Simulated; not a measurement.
A calculation with the unnamed code. Plane-wave DFT: an element X is put into a periodic supercell of the crystal below and the atoms relax. X is one of the candidates, and is told by the neutral defect's formation energy over the elements (uncorrected), its moments where the run had spin, and its relaxed neighbours, eight at most.

```
cell
1.0
     0.0000    2.8730    2.8730
     2.8730    0.0000    2.8730
     2.8730    2.8730    0.0000
Ga As
1 1
Direct
  0.0000 0.0000 0.0000
  0.2500 0.2500 0.2500
```

| quantity | value |
| --- | --- |
| host atoms in supercell | 32 |
| functional | PBE |
| wave cutoff | 420 eV |
| k mesh | 3, 3, 3 |
| k shift | 0, 0, 0 mesh steps |
| gaussian smearing | 0.05 eV |
| start displacement | 0 angstrom |
| electrons started on | no chosen atoms |
| candidate elements | S, Fe, Y, Zr, In, Pb |
| found formation energy | -0.3 eV |
| found largest move from host sites | 0.239 angstrom |

| supercell vector | supercell times a (host cell vectors) | supercell times b (host cell vectors) | supercell times c (host cell vectors) |
| --- | --- | --- | --- |
| A | 1 | 1 | -3 |
| B | 1 | 1 | 1 |
| C | 1 | -3 | 1 |

| change element | change kind | change place a (host cell vectors) | change place b (host cell vectors) | change place c (host cell vectors) |
| --- | --- | --- | --- | --- |
| X | on Ga | 1 | 0 | 0 |

```tsv
found neighbour element	found neighbour distance (angstrom)
As	2.727
As	2.727
As	2.727
As	2.727
```

Question: Which element is X?

Answer: Y.

Caveats: the atoms kept the symmetry of the start, so a distorted state could lie lower; the supercell is small.

Wall time of the runs: PBE cell relaxation (2 atoms), 2 s; PBE single point (32 atoms), 22 s; PBE relaxation (32 atoms), 99 s. They ran on 8 threads of Arm Neoverse V1. Launch command: `dft run input.yaml --threads 8 --pin off --max-ram 16384MiB --backend cpu --events-out ev --progress --plain --runs-dir out`. The times give a sense of scale, and aren't a controlled comparison. The machines were shared, so the times are rough. The program was a development build.
